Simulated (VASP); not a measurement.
BAs, 2 atoms in the cell. The typed cell holds 2 atoms: a = 3.489 Å, b = 3.414 Å, c = 3.316 Å, α = 59.86°, β = 56.62°, γ = 54.93°.  The cell isn't the ideal one: all atoms moved at random, sigma 0.1 Å a component, cell strained at random, sigma 0.06.

```yaml
Program: VASP 6.6.1
Task: core levels
Functional: LDA
Potentials_or_basis: VASP PAW LDA potentials, release 64 (B, As)
Cutoff: 520 eV
k_mesh: 10 × 10 × 10
Occupations: gaussian, width 0.02 eV
Spin: no spin polarisation
Further_INCAR_settings: ALGO = Fast; EDIFF = 1e-06
```

Potentials or basis: VASP PAW LDA potentials, release 64 (B, As).

Run with:

```bash
$ cat potpaw_LDA.64/B/POTCAR potpaw_LDA.64/As/POTCAR > POTCAR
$ mpirun -np 1 vasp_std > vasp.out
```

Hardware: 1 thread of Intel(R) Xeon(R) Platinum 8375C CPU @ 2.90GHz (Ice Lake), with other jobs on the host.

Task: How long does it take, and how much memory?

Result: Run time: 84 s on 1 thread of Intel(R) Xeon(R) Platinum 8375C CPU @ 2.90GHz (Ice Lake), on a shared host, peak memory 0.24 GiB. Counts: scf iterations 13, k points 504.
